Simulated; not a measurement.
## GaN (P6_3mc), random displacements

Level of theory: DFT r2SCAN, scalar-relativistic, plane waves, PAW. Settings: plane waves to 500 eV, k-mesh 12×12×6 (Γ-centred), Gaussian smearing 0.05 eV. No spin polarisation. Energies are free energies at this smearing, counted from the undisturbed cell; pressure is positive in compression.

The starting cell (as given, not relaxed at this level):

```xyz
4
Lattice="3.1800 0.0000 0.0000 -1.5900 2.7540 0.0000 0.0000 0.0000 5.1660" Properties=species:S:1:pos:R:3 pbc="T T T"
Ga    0.0000    1.8360    0.0000
Ga    1.5900    0.9180    2.5830
N     0.0000    1.8360    1.9373
N     1.5900    0.9180    4.5203
```

The atoms are displaced (Å, in the unstrained cell):

```
atom ux uy uz
 Ga1   0.002  -0.006   0.001
 Ga2  -0.018  -0.003  -0.017
  N3   0.028   0.003  -0.009
  N4  -0.012   0.006   0.026
```

Strain (Voigt, engineering shear): (0.0062, -0.0533, 0.0414, -0.0333, -0.1254, -0.0771).

(1) What are the energy change, the stress and the forces?

Answers

(1) ΔE = 167.4 meV/atom; stress (xx, yy, zz, yz, xz, xy; compression positive) (5.67, 25.60, -10.11, 3.14, 14.46, 12.81) GPa; gap on the mesh 1.66 eV.
```tsv
atom	Fx (eV/Å)	Fy	Fz
Ga1	1.61	0.19	0.66
Ga2	0.44	0.90	0.81
N3	-0.35	-0.94	-0.25
N4	-1.70	-0.15	-1.22
```

Cost: 1 run of about 0.67 core-minutes, on Intel Xeon 6975P-C (Granite Rapids) (shared hosts).